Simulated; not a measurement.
NiPt:

```
CELL_PARAMETERS angstrom
1.35360 0.78150 4.22965
-1.35360 0.78150 4.22965
0.00000 -1.56300 4.22965
ATOMIC_POSITIONS crystal
Pt 0.50000 0.50000 0.50000
Ni 0.00000 0.00000 0.00000
```

The cell comes from a database or a generator and needn't be the stable form of this composition.

A run of the program on this cell left the log below. Logs are shortened: lines on timing, memory, paths and dates and some standing lists are left out, and cuts for length are marked.

```text
Warning: RAYON_NUM_THREADS=2 ignored (pool sized by the plan → 2); use --threads N
The last accepted step is kept in <dir> (removed where the run ends without a failure and the disk answers)
LAPW: plane waves up to 9.030 Å⁻¹, error target 1.0e-3 eV per atom; small_component_spin mean_spin; Ni in spheres of 1.244 Å, 18 of its electrons in bands, Dirac shells []; Pt in spheres of 1.307 Å, 42 of its electrons in bands, Dirac shells [] (how accurate: hamiltonian.pseudopotentials.lapw.basis_error, Limitations)
Engine: dft, x86_64-unknown-linux-gnu
Pseudopotentials: kind: all_electron
Pseudopotential: Pt, LAPW, valence charge 42, lapw/all_electron/scalar/gaussian/Pt, Koelling and Harmon's equation, gaussian nucleus
Pseudopotential: Ni, LAPW, valence charge 18, lapw/all_electron/scalar/gaussian/Ni, Koelling and Harmon's equation, gaussian nucleus
Functional definition: PBEsol
  exchange = pbesol_x
  correlation = pbesol_c
Crystal: 2 atoms, lattice volume = 26.846 Å³
Basis set: ecut = 310.6741419960516 eV, 337 PW (Γ), FFT grids on a1−a3, a2−a3, a3, exchange–correlation at level 2
Bands: 37, of which v1, the nominal top of the filled ones, is band 30 counted from 1 (29 counted from 0)
Symmetry: 12 space group operations
Space group: R-3m (ITA 166), of the structure as read, at distance tolerance 3.0e-5 Å
Magnetic group: BNS 166.97 (UNI 1327), of the structure as read, at distance tolerance 3.0e-5 Å
k-points: 146 of 1331
Non-local potential: Pt, projectors of the file, none
Non-local potential: Ni, projectors of the file, none
Initial density: superposition of atomic densities (chi_scale 0.1, normalization cell)
Starting moments: Σ|m| = 1 μB on 1 of 2 sites
Initial wavefunctions: plane waves of lowest kinetic energy (no species holds an atomic orbital)
Functional: x = pbesol(κ = 0.804, μ = 0.12345679012345678), c = pbesol(β = 0.046)
iter 1 solved again at ethr=1.02e-2 eV; its pass at ethr=1.00e-1 eV (dr2=6.13e0 eV) is discarded
SCF iter   1: F=—  HF=-542167.357784 eV  |F-HF|=—  |Δ(HF+E_count)|=         —  Δρ=5.97e-2 (↑3.58e-2 ↓5.97e-2)  dr2=6.13e0  dr2_m=6.26e-2  M=0.646 μB ∫|m|=0.720 μB  β_m=0.30  ethr=1.02e-2  ⟨swp⟩=2.0  Hψ=68877  notcnv=0
Mixer restart at iter 1: flushing history
[... 97 lines left out ...]
SCF 6 converged in 3 iterations: F = -542166.281514 eV  dr2 = 7.81e-10
relax step   6: F+E_penalty+E_count = -542166.28151417 eV  Δ(F+E_penalty+E_count) = -7.427e-8 eV  max|allowed force component| = 3.997e-29 eV/Å  Δτ_max = 0.0000 Å  P = +19.997 GPa  Ω = 24.336 Å³  stress off target by 8.07e-3 GPa  SCF on the basis re-selected at this cell (its energy is not comparable with the rows above)  (3 SCF iters)
basis re-selected at this cell: Δ(F+E_penalty+E_count) = -7.427e-8 eV, ΔP = +0.000 GPa vs the last step (what re-selecting the basis moved, after the strain that the cell walked since its last selection, with what the two solves' SCF thresholds leave and, on support functions, any second-order correction that the steps lacked; it is no measure of the basis error at this ecutwfc). This SCF's stress stands 8.07e-3 GPa from its target on what of the cell is left free (relax.cell.stress_tol is 5.00e-2 GPa) and its largest allowed force component is 4.00e-29 eV/Å (relax.f_tol is 1.00e-2 eV/Å): within both
SCF converged after 3 iterations
Magnetization: 0.9586 μB (30.4793 up, 29.5207 down)
Absolute magnetization: 1.0423 μB (∫|ρ↑−ρ↓|)
Spin contamination: 0.0104 ħ² per cell (⟨S²⟩ above its minimum at these occupations)
Per-site moments (μB) at R_I (Å): [(0.24589466442036212, 1.2650627880385015), (0.7465962786741986, 1.2036745247413019)]
Free energy (F): -542166.281514 eV
Harris-Foulkes:  -542166.281514 eV  (|F-HF|=2.56e-9)
Internal energy: -542166.257784 eV  (E = F + TS)
E sigma→0 (E₀):  -542166.269649 eV
Entropy (-TS):   -0.023731 eV (-11.865 meV/atom)
Fermi energy:    26.407416 eV
--- Per-component energies (eV) ---
  E_band       = -3565.679487
  E_kinetic    = 610694.067422
  E_xc         = -11251.123517
  E_electrostatic = -1141609.201689  (all electrons and nuclei)
  E_smearing   = -0.023731  (= −TS)
  E_closure    = 0.000000  (closes the sum)
  E_atoms      = -542151.527192  (free atoms, spherical and without spin; not in F)
  Σ components = -542166.281514   (vs F -542166.281514, Δ=0.00e0)
  Basis errors (estimates in eV, not in F): energy 3.1e-4 per atom: plane waves 2.6e-4 (1.4e-4 summed), levels above the bands 2.0e-108, relativity 4.8e-8, radial functions 4.9e-5, core shells 1.7e-6; eigenvalues (radial functions only) 1.1e-6; not estimated: angular momenta, meshes, grids; target (lapw.basis_error) 1.0e-3; muffin-tin radii Ni 1.204 Å, Pt 1.265 Å
--- Forces (eV/Å), atoms counted from 1 ---
  atom   1  Pt     0.00000000     0.00000000    -0.00000000
  atom   2  Ni     0.00000000     0.00000000    -0.00000000
  max |Σ_I F_I| component: 8.84e-29 eV/Å
--- Stress (GPa, compression-positive) ---
       19.991926       0.000000      -0.000000
        0.000000      19.991926      -0.000000
       -0.000000      -0.000000      20.005757
  P = ⅓ Tr σ = 19.9965 GPa (199.965 kbar)
--- Relaxed structure (5 steps of the walk, 5 accepted, 1 SCFs on fresh bases) ---
  F+E_penalty+E_count = -542166.28151417 eV   max|allowed force component| = 3.997e-29 eV/Å   (the final SCF, on the basis selected at the relaxed cell)
  cell:  # Å, volume = 24.3363 Å³
    - [1.3118891805251143, 0.7574195715231327, 4.08196126117722]
    - [-1.3118891805251143, 0.7574195715231327, 4.08196126117722]
    - [-2.1252105618924726e-34, -1.5148391430462647, 4.08196126117722]
  atoms:
    - { symbol: Pt, position: [0.5000000000000001, 0.5000000000000001, 0.5000000000000001] }
    - { symbol: Ni, position: [-4.668781698307923e-35, 7.780899873273712e-35, -3.0646868453813916e-35] }
```

Write the input and the command behind it.

Relaxation of cell and atoms with PBEsol, collinear spin, ferromagnetic start. The files as run (others can give the same):

input.yaml
```yaml
crystal:
  lattice:
    - [1.3535998424, 0.7815012334, 4.2296453483]
    - [-1.3535998424, 0.7815012334, 4.2296453483]
    - [0.0, -1.5630024668, 4.2296453483]
  atoms:
    - { symbol: Pt, position: [0.5, 0.5, 0.5] }
    - { symbol: Ni, position: [0.0, 0.0, 0.0], spin: 1.0 }
kpoints:
  mp_grid: { grid: [11, 11, 11] }
scf:
  occupations: { method: fermi_dirac, width: 0.05 }
hamiltonian:
  xc: pbesol
  pseudopotentials: { kind: all_electron, lapw: { basis_error: 0.001 } }
magnetization:
  spin_polarized: true
output:
  forces: true
  stress: true
relax:
  f_tol: 0.01
  max_steps: 60
  cell: { p_target: 20 }
```

Potentials or basis: all-electron LAPW, scalar-relativistic.
Launch:
```console
$ dft run input.yaml --threads 2 --pin off --max-ram 6144MiB --backend cpu --events-out ev --progress --plain --runs-dir out
```

Run time: the PBEsol cell relaxation behind this (2 atoms in its input) took 10 min of wall time on 2 threads of Intel Xeon at 2.5 GHz (Skylake/Cascade Lake), with a peak memory of 1.1 GiB. The host was shared, so the time is rough. The program was a development build.
